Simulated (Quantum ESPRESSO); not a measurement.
# AlAs (F-43m) in Quantum ESPRESSO: reference runs

Aim: a first look at AlAs with PBE, on the cell as given and on a disturbed one.

All numbers are computed with Quantum ESPRESSO 7.5; they aren't measurements. Logs are shortened: lines on timing, memory, paths and dates and some standing lists are left out, and cuts for length are marked.

**1. The crystal as given**

Symmetry: F-43m, No. 216, cubic system. Conventional cell: a = 5.661 Å, b = 5.661 Å, c = 5.661 Å, α = 90.00°, β = 90.00°, γ = 90.00°. Around As (site symmetry -43m) lie 4 Al at 2.45 Å. Al (site symmetry -43m) has 4 As at 2.45 Å as nearest neighbours.

**2. Single point, PBE**

File pw.in:

```
&CONTROL
  calculation = 'scf'
  prefix = 'pwscf'
  outdir = './tmp'
  pseudo_dir = './pseudo'
  tprnfor = .true.
  tstress = .true.
  disk_io = 'nowf'
/
&SYSTEM
  ibrav = 0
  nat = 2
  ntyp = 2
  ecutwfc = 55
  ecutrho = 440
  nbnd = 9
  occupations = 'smearing'
  smearing = 'fd'
  degauss = 0.00367493
/
&ELECTRONS
  conv_thr = 4d-10
  electron_maxstep = 120
  mixing_beta = 0.5
/
ATOMIC_SPECIES
As    74.9216 As.pbe-n-rrkjus_psl.0.2.UPF
Al    26.9815 Al.pbe-n-kjpaw_psl.1.0.0.UPF
CELL_PARAMETERS angstrom
   0.0000000000    2.8304000000    2.8304000000
   2.8304000000    0.0000000000    2.8304000000
   2.8304000000    2.8304000000    0.0000000000
ATOMIC_POSITIONS crystal
As     0.7500000000    0.7500000000    0.7500000000
Al     0.0000000000    0.0000000000    0.0000000000
K_POINTS automatic
8 8 8 0 0 0
```

Potentials or basis: SSSP 1.3 efficiency PBE.

Command:

```bash
OMP_NUM_THREADS=1 pw.x -in pw.in > pw.out
```

pw.out:

```text
This program is part of the open-source Quantum ESPRESSO suite
     for quantum simulation of materials; please cite
         "P. Giannozzi et al., J. Phys.:Condens. Matter 21 395502 (2009);
         "P. Giannozzi et al., J. Phys.:Condens. Matter 29 465901 (2017);
         "P. Giannozzi et al., J. Chem. Phys. 152 154105 (2020);
     in publications or presentations arising from this work. More details at

     file Al.pbe-n-kjpaw_psl.1.0.0.UPF: wavefunction(s)  3S 3P renormalized
     Message from routine setup:
     using ibrav=0 with symmetry is DISCOURAGED, use correct ibrav instead

     Subspace diagonalization in iterative solution of the eigenvalue problem:
     a serial algorithm will be used

     G-vector sticks info
     --------------------
     sticks:   dense  smooth     PW     G-vecs:    dense   smooth      PW
     Sum        1735     859    253                47831    16865    2741

     Using Slab Decomposition

     bravais-lattice index     =            0
     lattice parameter (alat)  =       7.5642  a.u.
     unit-cell volume          =     306.0343 (a.u.)^3
     number of atoms/cell      =            2
     number of atomic types    =            2
     number of electrons       =         8.00
     number of Kohn-Sham states=            9
     kinetic-energy cutoff     =      55.0000  Ry
     charge density cutoff     =     440.0000  Ry
     scf convergence threshold =      4.0E-10
     mixing beta               =       0.5000
     number of iterations used =            8  plain     mixing
     Exchange-correlation= SLA  PW   PBX  PBC
                           (   1   4   3   4   0   0   0)

     celldm(1)=   7.564177  celldm(2)=   0.000000  celldm(3)=   0.000000
     celldm(4)=   0.000000  celldm(5)=   0.000000  celldm(6)=   0.000000

     crystal axes: (cart. coord. in units of alat)
               a(1) = (   0.000000   0.707107   0.707107 )
               a(2) = (   0.707107   0.000000   0.707107 )
               a(3) = (   0.707107   0.707107   0.000000 )

     reciprocal axes: (cart. coord. in units 2 pi/alat)
               b(1) = ( -0.707107  0.707107  0.707107 )
               b(2) = (  0.707107 -0.707107  0.707107 )
               b(3) = (  0.707107  0.707107 -0.707107 )

     PseudoPot. # 1 for As read from file:
     As.pbe-n-rrkjus_psl.0.2.UPF
     Pseudo is Ultrasoft + core correction, Zval =  5.0
     Generated using "atomic" code by A. Dal Corso  v.5.0.99 svn rev. 10869
     Using radial grid of 1209 points,  4 beta functions with:
                l(1) =   0
                l(2) =   0
                l(3) =   1
                l(4) =   1
     Q(r) pseudized with 0 coefficients

     PseudoPot. # 2 for Al read from file:
     Al.pbe-n-kjpaw_psl.1.0.0.UPF
     Pseudo is Projector augmented-wave + core cor, Zval =  3.0
     Generated using "atomic" code by A. Dal Corso  v.5.1
     Shape of augmentation charge: PSQ
     Using radial grid of 1135 points,  6 beta functions with:
                l(1) =   0
                l(2) =   0
                l(3) =   1
                l(4) =   1
                l(5) =   2
                l(6) =   2
     Q(r) pseudized with 0 coefficients

     atomic species   valence    mass     pseudopotential
     As                5.00    74.92160     As( 1.00)
     Al                3.00    26.98150     Al( 1.00)

     24 Sym. Ops. (no inversion) found

   Cartesian axes

     site n.     atom                  positions (alat units)
         1        As     tau(   1) = (   1.0606602   1.0606602   1.0606602  )
         2        Al     tau(   2) = (   0.0000000   0.0000000   0.0000000  )

     number of k points=    29  Fermi-Dirac smearing, width (Ry)=  0.0037
                       cart. coord. in units 2pi/alat
        k(    1) = (   0.0000000   0.0000000   0.0000000), wk =   0.0039062
        k(    2) = (   0.0883883   0.0883883  -0.0883883), wk =   0.0312500
        k(    3) = (   0.1767767   0.1767767  -0.1767767), wk =   0.0312500
        k(    4) = (   0.2651650   0.2651650  -0.2651650), wk =   0.0312500
        k(    5) = (  -0.3535534  -0.3535534   0.3535534), wk =   0.0156250
        k(    6) = (   0.1767767   0.0000000   0.0000000), wk =   0.0234375
[... 21 lines left out ...]
        k(   28) = (  -0.7071068   0.1767767   0.0000000), wk =   0.0468750
        k(   29) = (  -0.7071068   0.3535534   0.0000000), wk =   0.0234375

     Dense  grid:    47831 G-vectors     FFT dimensions: (  54,  54,  54)

     Smooth grid:    16865 G-vectors     FFT dimensions: (  36,  36,  36)

     Initial potential from superposition of free atoms

     starting charge       7.9975, renormalised to       8.0000
     Starting wfcs are    8 randomized atomic wfcs +    1 random wfcs
     Checking if some PAW data can be deallocated...

     Self-consistent Calculation

     iteration #  1     ecut=    55.00 Ry     beta= 0.50
     Davidson diagonalization with overlap
     ethr =  1.00E-02,  avg # of iterations =  5.5

     Threshold (ethr) on eigenvalues was too large:
     Diagonalizing with lowered threshold

     Davidson diagonalization with overlap
     ethr =  8.03E-04,  avg # of iterations =  1.3

     total energy              =     -57.76589348 Ry
     estimated scf accuracy    <       0.06469281 Ry

     iteration #  2     ecut=    55.00 Ry     beta= 0.50
     Davidson diagonalization with overlap
     ethr =  8.09E-04,  avg # of iterations =  1.0

     total energy              =     -57.77238939 Ry
     estimated scf accuracy    <       0.00624128 Ry

     iteration #  3     ecut=    55.00 Ry     beta= 0.50
     Davidson diagonalization with overlap
     ethr =  7.80E-05,  avg # of iterations =  2.9

     total energy              =     -57.77252944 Ry
     estimated scf accuracy    <       0.00094840 Ry

     iteration #  4     ecut=    55.00 Ry     beta= 0.50
     Davidson diagonalization with overlap
     ethr =  1.19E-05,  avg # of iterations =  2.8

     total energy              =     -57.77256296 Ry
     estimated scf accuracy    <       0.00000895 Ry

     iteration #  5     ecut=    55.00 Ry     beta= 0.50
     Davidson diagonalization with overlap
     ethr =  1.12E-07,  avg # of iterations =  2.6

     total energy              =     -57.77256523 Ry
     estimated scf accuracy    <       0.00000088 Ry

     iteration #  6     ecut=    55.00 Ry     beta= 0.50
     Davidson diagonalization with overlap
     ethr =  1.10E-08,  avg # of iterations =  1.6

     total energy              =     -57.77256536 Ry
     estimated scf accuracy    <       0.00000003 Ry

     iteration #  7     ecut=    55.00 Ry     beta= 0.50
     Davidson diagonalization with overlap
     ethr =  3.67E-10,  avg # of iterations =  2.9

     total energy              =     -57.77256537 Ry
     estimated scf accuracy    <       0.00000001 Ry

     iteration #  8     ecut=    55.00 Ry     beta= 0.50
     Davidson diagonalization with overlap
     ethr =  1.55E-10,  avg # of iterations =  1.2

     End of self-consistent calculation

          k = 0.0000 0.0000 0.0000 (  2085 PWs)   bands (ev):

    -6.9894   4.8738   4.8738   4.8738   6.9399   9.1653   9.1653   9.1653
    13.8542

          k = 0.0884 0.0884-0.0884 (  2094 PWs)   bands (ev):

    -6.8366   3.4481   4.7127   4.7127   7.6800   9.4506   9.4506   9.5804
    13.3095

          k = 0.1768 0.1768-0.1768 (  2100 PWs)   bands (ev):

    -6.4124   1.4892   4.3958   4.3958   7.4944   9.7922   9.7922  11.3469
    13.2153

          k = 0.2652 0.2652-0.2652 (  2102 PWs)   bands (ev):

    -5.8638  -0.0592   4.1436   4.1436   7.1465   9.6701   9.6701  12.6311
    14.6818

          k =-0.3536-0.3536 0.3536 (  2120 PWs)   bands (ev):

    -5.5706  -0.6948   4.0522   4.0522   7.0154   9.5502   9.5502  12.6789
    16.1291

          k = 0.1768 0.0000 0.0000 (  2097 PWs)   bands (ev):

    -6.7852   3.4961   4.3747   4.3747   8.3529   8.5237   9.9814   9.9814
    12.2717

          k = 0.2652 0.0884-0.0884 (  2102 PWs)   bands (ev):

    -6.4491   1.9965   3.9902   4.0278   8.2267   9.0280  10.5286  10.5968
    12.4476

          k = 0.3536 0.1768-0.1768 (  2116 PWs)   bands (ev):

    -5.9278   0.4235   3.5542   3.7695   7.9383   9.4314  10.5470  11.1102
    14.0710

          k =-0.2652-0.4419 0.4419 (  2104 PWs)   bands (ev):

    -5.5097  -0.5103   3.1761   3.7814   7.7992   9.3479  10.2004  12.7312
    14.4077

          k =-0.1768-0.3536 0.3536 (  2104 PWs)   bands (ev):

    -5.6117  -0.2985   3.0356   4.0138   7.9053   9.4945  10.0111  12.8571
    14.0760

          k =-0.0884-0.2652 0.2652 (  2102 PWs)   bands (ev):

    -6.1139   0.9073   3.2082   4.3854   8.2085   9.7886   9.9258  11.3486
    12.5131

          k = 0.0000-0.1768 0.1768 (  2111 PWs)   bands (ev):

    -6.5918   2.4276   3.8168   4.7099   8.3315   9.3355   9.5670  10.6241
    12.3747

          k = 0.3536 0.0000 0.0000 (  2085 PWs)   bands (ev):

    -6.2131   1.6638   3.5325   3.5325   7.4555   8.6492  11.7352  11.7352
    12.3323

          k = 0.4419 0.0884-0.0884 (  2099 PWs)   bands (ev):

    -5.7731   0.6449   2.9135   3.2626   7.3880   8.6411  11.5458  12.1810
    14.5382

          k =-0.1768-0.5303 0.5303 (  2113 PWs)   bands (ev):

    -5.3397  -0.1716   2.1457   3.2619   7.4298  10.0485  11.2812  11.8327
    15.2534

          k =-0.0884-0.4419 0.4419 (  2116 PWs)   bands (ev):

    -5.2772  -0.2501   1.7299   3.5274   7.7243  10.7742  11.3974  12.4219
    13.5218

          k = 0.0000-0.3536 0.3536 (  2099 PWs)   bands (ev):

    -5.6509   0.3275   2.0045   3.9769   8.2764  10.6576  10.8001  11.2045
    12.5526

          k = 0.5303 0.0000 0.0000 (  2104 PWs)   bands (ev):

    -5.4503   0.1337   2.9207   2.9207   6.6270   7.5537  13.7691  13.7691
    14.7787

          k =-0.0884-0.6187 0.6187 (  2113 PWs)   bands (ev):

    -5.1265  -0.3245   2.2474   2.8533   6.7470   7.9739  13.7100  13.9316
    15.8283

          k = 0.0000-0.5303 0.5303 (  2129 PWs)   bands (ev):

    -5.0507  -0.3004   1.4622   3.0754   7.1037   9.8503  13.0790  13.2588
    13.6286

          k =-0.7071 0.0000 0.0000 (  2100 PWs)   bands (ev):

    -5.0203  -0.5546   2.7050   2.7050   6.2990   7.1531  15.2607  15.2607
    16.6622

          k = 0.3536 0.1768 0.0000 (  2105 PWs)   bands (ev):

    -6.0574   1.1117   2.9201   3.8986   8.4738   9.1623  10.1811  11.4280
    13.0759

          k =-0.2652-0.4419 0.6187 (  2102 PWs)   bands (ev):

    -5.5633   0.0956   2.3355   3.5168   8.5598   9.3404  10.6762  11.7637
    14.2583

          k =-0.1768-0.3536 0.5303 (  2100 PWs)   bands (ev):

    -5.3079  -0.3859   2.1850   3.3337   8.5495   9.1194  11.5699  12.5395
    13.2924

          k =-0.1768-0.5303 0.7071 (  2101 PWs)   bands (ev):

    -5.3704   0.0596   2.3202   2.8366   7.6797   8.5843  11.3858  13.7070
    14.9832

          k =-0.0884-0.4419 0.6187 (  2121 PWs)   bands (ev):

    -5.0959  -0.2334   1.6709   2.6726   8.0872   9.9902  10.9668  13.0407
    14.0388

          k = 0.0000-0.3536 0.5303 (  2125 PWs)   bands (ev):

    -5.1938  -0.1134   1.5262   2.9891   8.5454  10.1642  10.9262  12.6972
    13.4930

          k =-0.7071 0.1768 0.0000 (  2120 PWs)   bands (ev):

    -5.0043  -0.4072   2.1831   2.3356   7.3680   8.2667  13.0411  13.7604
    15.5193

          k =-0.7071 0.3536 0.0000 (  2148 PWs)   bands (ev):

    -4.9880  -0.2155   1.6995   2.0487   9.2017  10.5284  10.6092  10.9407
    15.5373

     the Fermi energy is     5.5940 ev

!    total energy              =     -57.77256537 Ry
     estimated scf accuracy    <          2.0E-10 Ry
     smearing contrib. (-TS)   =      -0.00000000 Ry
     internal energy E=F+TS    =     -57.77256537 Ry

     The total energy is F=E-TS. E is the sum of the following terms:
     one-electron contribution =       3.94574272 Ry
     hartree contribution      =       1.61399471 Ry
     xc contribution           =     -11.82995108 Ry
     ewald contribution        =     -16.82128693 Ry
     one-center paw contrib.   =     -34.68106479 Ry

     convergence has been achieved in   8 iterations

     Forces acting on atoms (cartesian axes, Ry/au):

     atom    1 type  1   force =     0.00000000    0.00000000    0.00000000
     atom    2 type  2   force =     0.00000000    0.00000000   -0.00000000

     Total force =     0.000000     Total SCF correction =     0.000000

     Computing stress (Cartesian axis) and pressure

          total   stress  (Ry/bohr**3)                   (kbar)     P=       27.48
   0.00018682   0.00000000   0.00000000           27.48        0.00        0.00
   0.00000000   0.00018682   0.00000000            0.00       27.48        0.00
   0.00000000   0.00000000   0.00018682            0.00        0.00       27.48

=------------------------------------------------------------------------------=
   JOB DONE.
=------------------------------------------------------------------------------=
```

Run time: 21 s. Hardware: 1 thread of Intel Xeon Platinum 8375C at 2.90GHz (Ice Lake), shared host; peak memory 0.25 GiB.

What came out:

| Property | Result |
| --- | --- |
| Free energy | -786.0358 eV |
| Pressure | 2.7 GPa |
| Band gap on the k mesh | 1.43 eV, indirect (least direct gap 2.07 eV) |

Levels at points of the mesh, in eV from the valence-band top:
| k point | band 1 | band 2 | band 3 | band 4 | band 5 | band 6 | band 7 | band 8 |
| --- | --- | --- | --- | --- | --- | --- | --- | --- |
| (0.00, 0.00, 0.00) | -11.86 | 0.00 | 0.00 | 0.00 | 2.07 | 4.29 | 4.29 | 4.29 |
| (0.00, 0.00, -0.50) | -10.44 | -5.57 | -0.82 | -0.82 | 2.14 | 4.68 | 4.68 | 7.81 |
| (0.00, -0.50, -0.50) | -9.89 | -5.43 | -2.17 | -2.17 | 1.43 | 2.28 | 10.39 | 10.39 |

A k mesh can miss the band edges. PBE gaps usually lie below the measured ones, often by a third to a half.

**3. Single point, PBE (atoms moved at random, drawn with an rms of 0.05 Å)**

pw.in, as its differences from that of step 2:

```diff
@@ -33,4 +33,4 @@
 ATOMIC_POSITIONS crystal
-As     0.7500000000    0.7500000000    0.7500000000
-Al     0.0000000000    0.0000000000    0.0000000000
+As     0.7472910000    0.7518220000    0.7376560000
+Al    -0.0028870000   -0.0117860000    0.0060310000
 K_POINTS automatic
```

Potentials or basis: SSSP 1.3 efficiency PBE.

Command:

```bash
OMP_NUM_THREADS=1 pw.x -in pw.in > pw.out
```

It took 72 s on 1 thread of Intel Xeon Platinum 8375C at 2.90GHz (Ice Lake), shared host; peak memory 0.31 GiB.

Results (log left out):

| Item | Value |
| --- | --- |
| Free energy | -786.0141 eV |
| Pressure | 2.9 GPa |
| Largest force | 0.670 eV/Å |
| Band gap on the k mesh | 1.25 eV, indirect (least direct gap 1.91 eV) |

Forces in eV/Å, atoms in the order of the input:
```
As   0.186  0.508 -0.394
Al  -0.186 -0.508  0.394
```

Stress tensor (GPa, compression positive):
```
 2.93  1.22 -1.58
 1.22  2.82 -0.55
-1.58 -0.55  2.87
```

Levels at points of the mesh, in eV from the valence-band top:
| k point | band 1 | band 2 | band 3 | band 4 | band 5 | band 6 | band 7 | band 8 | band 9 |
| --- | --- | --- | --- | --- | --- | --- | --- | --- | --- |
| (0.00, 0.00, 0.00) | -12.02 | -0.36 | -0.12 | 0.00 | 1.91 | 4.06 | 4.11 | 4.24 | 8.81 |
| (0.00, 0.00, -0.50) | -10.57 | -5.88 | -0.99 | -0.87 | 2.06 | 4.51 | 4.66 | 7.68 | 10.91 |
| (0.00, -0.50, -0.50) | -10.06 | -5.59 | -2.33 | -2.31 | 1.26 | 2.12 | 10.22 | 10.25 | 11.57 |
| (0.50, 0.50, 0.50) | -10.62 | -5.69 | -1.13 | -0.85 | 1.96 | 4.32 | 4.68 | 7.63 | 11.11 |
| (-0.50, 0.00, 0.00) | -10.61 | -5.73 | -1.12 | -0.83 | 1.98 | 4.33 | 4.70 | 7.64 | 11.08 |
| (0.00, -0.50, 0.00) | -10.64 | -5.61 | -1.13 | -0.91 | 1.93 | 4.33 | 4.60 | 7.61 | 11.18 |
| (-0.50, 0.00, -0.50) | -10.06 | -5.58 | -2.40 | -2.26 | 1.25 | 2.13 | 10.20 | 10.26 | 11.58 |
| (-0.50, -0.50, 0.00) | -10.06 | -5.59 | -2.38 | -2.27 | 1.26 | 2.12 | 10.21 | 10.26 | 11.57 |
